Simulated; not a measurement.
# Frozen normal mode in In2O3

These are results of an electronic-structure code, DFT LDA, scalar-relativistic, plane waves, PAW, not measurements. Cutoff 420 eV, Γ-centred 6×6×6 k-points, Gaussian smearing of 0.05 eV. No spin polarisation. Energies are free energies at this smearing, counted from the undisturbed cell; pressure is positive in compression.

The starting cell (relaxed at this level; this form isn't the usual structure):

```
CELL_PARAMETERS angstrom
2.73089 1.57668 4.79072
-2.73089 1.57668 4.79072
0.00000 -3.15336 4.79072
ATOMIC_POSITIONS crystal
In 0.35768 0.35768 0.35768
In 0.14232 0.14232 0.14232
In 0.64232 0.64232 0.64232
In 0.85768 0.85768 0.85768
O 0.54553 0.95447 0.25000
O 0.25000 0.54553 0.95447
O 0.95447 0.25000 0.54553
O 0.45447 0.04553 0.75000
O 0.75000 0.45447 0.04553
O 0.04553 0.75000 0.45447
```

A zone-centre mode of this cell is frozen in: each atom moves by x times its row below, so x is the largest displacement.
```
atom ux uy uz
 In1   0.000   0.000  -0.188
 In2   0.000   0.000  -0.188
 In3   0.000   0.000  -0.188
 In4   0.000   0.000  -0.188
  O5   0.000   0.434   0.901
  O6  -0.376  -0.217   0.901
  O7   0.376  -0.217   0.901
  O8   0.000   0.434   0.901
  O9  -0.376  -0.217   0.901
 O10   0.376  -0.217   0.901
```

```
  x (Å)  ΔE (meV/cell) force along the mode (eV/Å) pressure (GPa) gap on the mesh (eV)
-0.2000          593.3                         6.04             1.7                  1.07
-0.1000              ?                         2.94               ?                  1.24
 0.0000            0.0                         0.00             0.0                  1.29
 0.0250            9.1                        -0.73             0.0                  1.29
 0.0500           36.4                        -1.46             0.1                  1.29
 0.0750           82.1                        -2.19             0.2                  1.28
 0.1250          229.1                        -3.69               ?                     ?
 0.1500          331.0                        -4.46             0.9                  1.16
 0.1750          452.3                        -5.24             1.3                  1.12
```

By symmetry 0.2000 repeats -0.2000, -0.1500 repeats 0.1500, 0.1000 repeats -0.1000, -0.0500 repeats 0.0500 in energy, with the opposite slope along the path.

Q: Give the withheld values.

A: ΔE (meV/cell) at x (Å) = -0.1000: 146.2; pressure (GPa) at x (Å) = -0.1000: 0.4; pressure (GPa) at x (Å) = 0.1250: 0.6; gap on the mesh (eV) at x (Å) = 0.1250: 1.21.

Run times: 9 of the runs behind this (LDA single point; inputs of 10 atoms) needed 11 to 27 s of wall time each (median 11 s), on 2 threads of Arm Neoverse V2 or Intel Xeon at 2.5 GHz (Skylake/Cascade Lake). Launch command: `dft run input.yaml --threads 2 --pin off --max-ram 5120MiB --backend cpu --events-out ev --progress --plain --runs-dir out`. The hosts were shared with other jobs. The program was a development build.
